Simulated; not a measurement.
# H$_{4}$NF, a database entry at a rescaled volume

```
N H F
1.0
     4.47194    0.00000    0.00000
    -2.23597    3.87282    0.00000
     0.00000    0.00000    7.21600
N H F
2 8 2
Cartesian
  -0.0002 2.5820 2.6952
  2.2357 1.2908 6.3032
  -0.0002 2.5820 1.6655
  2.2357 1.2908 5.2734
  0.8383 2.0979 3.0408
  3.0742 1.7749 6.6488
  0.0000 3.5498 3.0408
  1.3977 1.7749 6.6488
  -0.8383 2.0979 3.0408
  2.2360 0.3230 6.6488
  -0.0002 2.5820 0.0000
  2.2357 1.2908 3.6080
```

Method: PBE, no spin polarisation; PAW, plane waves to 420 eV, 7×7×4 Γ-centred mesh, fermi-dirac occupations (width 0.1 eV), atoms fixed.

(1) Is it stable against the elements?

(2) What is the character of the valence top and the conduction bottom?

(3) Give the Bader charges.

(4) Where is the largest force?

(5) Metal or insulator? Give the gap.

Origin: a database entry at a rescaled volume. Caveats: the exchange-correlation potential is rough where the density is thin.

Answers

(1) -0.92 eV an atom against the elements' usual phases (free molecules for gases, crystals otherwise, with no correction for O₂ or N₂), so it is bound against them; other compounds may still compete. Relaxing would lower it.

(2) Within 0.7 eV of the edges, the states project mainly on F p (90 %) below the gap and on H s (54 %) and N s (22 %) above it.

(3) Bader charges in e: H +0.50, N -1.21, F -0.81. In the mean H gives up most and N takes most.

(4) The largest is on H3 (and as large on other atoms): 0.86 eV/Å, components (0.00, 0.00, -0.86). It makes 180° with the line to a nearest neighbour, N1 at 1.03 Å, pointing away from it.

(5) The gap is 5.89 eV, indirect (the least direct gap found is 6.09 eV). A semilocal functional usually gives too small a gap.

Time and hardware: the run behind this (12 atoms in its input) needed 2.4 min (wall time) on one thread (processor not recorded). The program was a development build.
